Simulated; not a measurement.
The calculation used DFT PBE, scalar-relativistic, plane waves, PAW. All cells share a 420 eV cutoff and Γ-centred k meshes spaced at most about 0.3 Å⁻¹ (about 0.25 or finer for metals, 2π included). No spin polarisation.

Temperature and zero-point effects are left out.

Compare these two cells of TePtSe, each relaxed at this level.

A.

```cif
data_structure
_symmetry_space_group_name_H-M 'P4/nmm:1'
_symmetry_Int_Tables_number 129
_cell_length_a 4.0018
_cell_length_b 4.0018
_cell_length_c 8.7412
_cell_angle_alpha 90.000
_cell_angle_beta 90.000
_cell_angle_gamma 90.000
_cell_volume 139.98
loop_
_atom_site_label
_atom_site_type_symbol
_atom_site_symmetry_multiplicity
_atom_site_Wyckoff_symbol
_atom_site_fract_x
_atom_site_fract_y
_atom_site_fract_z
_atom_site_occupancy
Te1 Te 2 c 0.50000 0.00000 0.94947 1
Pt1 Pt 2 c 0.00000 0.50000 0.34684 1
Se1 Se 2 c 0.00000 0.50000 0.62910 1
```

B.

```cif
data_structure
_symmetry_space_group_name_H-M 'P2/m'
_symmetry_Int_Tables_number 10
_cell_length_a 5.0770
_cell_length_b 2.9065
_cell_length_c 5.4834
_cell_angle_alpha 90.000
_cell_angle_beta 108.012
_cell_angle_gamma 90.000
_cell_volume 76.95
loop_
_atom_site_label
_atom_site_type_symbol
_atom_site_symmetry_multiplicity
_atom_site_Wyckoff_symbol
_atom_site_fract_x
_atom_site_fract_y
_atom_site_fract_z
_atom_site_occupancy
Te1 Te 1 c 0.00000 0.00000 0.50000 1
Pt1 Pt 1 a 0.00000 0.00000 0.00000 1
Se1 Se 1 d 0.50000 0.00000 0.00000 1
```

Question: Which would you expect to be lower, and how large is the difference?

Answer: A is lower, by 161 meV/atom. A has space group P4/nmm (No. 129), 23.3 Å³/atom and no gap on its mesh; B has space group P2/m (No. 10), 25.6 Å³/atom and no gap. Counting Se or Te atoms around Pt (for each partner element, those within 1.25 times its shortest distance or 1.15 times the sum of covalent radii, where it is the nearest in units of that sum or under 1.3; a plus sign parts groups by distance over the sum of covalent radii), A has Pt 2+4 and B has Pt 4. A holds Te–Te nets (shortest 2.96 Å); B holds Te–Te chains (shortest 2.91 Å). The denser one is the lower, and pressure would at first widen the difference. In A, Te is surrounded by 1 Pt at 2.59 Å and 4 Te at 2.96 Å; Pt is surrounded by 1 Se at 2.47 Å, 1 Te at 2.59 Å and 4 Se at 2.84 Å; Se is surrounded by 1 Pt at 2.47 Å and 4 Pt at 2.84 Å. In B, around Te lie 2 Pt at 2.74 Å, 2 Te at 2.91 Å and 2 Se at 3.11 Å; Pt has 2 Se at 2.54 Å, 2 Te at 2.74 Å and 2 Pt at 2.91 Å; around Se lie 2 Pt at 2.54 Å, 2 Se at 2.91 Å and 2 Te at 3.11 Å. Both come from invented guesses. The lowest form computed isn't among them: it has space group P3m1 (No. 156), 23.6 Å³/atom, is reached from a Materials Project cell and lies 0.33 eV/atom below the best shown.

These runs have no spin–orbit coupling, which can matter for Pt and Te. Cells relaxed within their symmetry can be saddle points. Some candidate types were left out of the draw beforehand, so a known form may be missing.
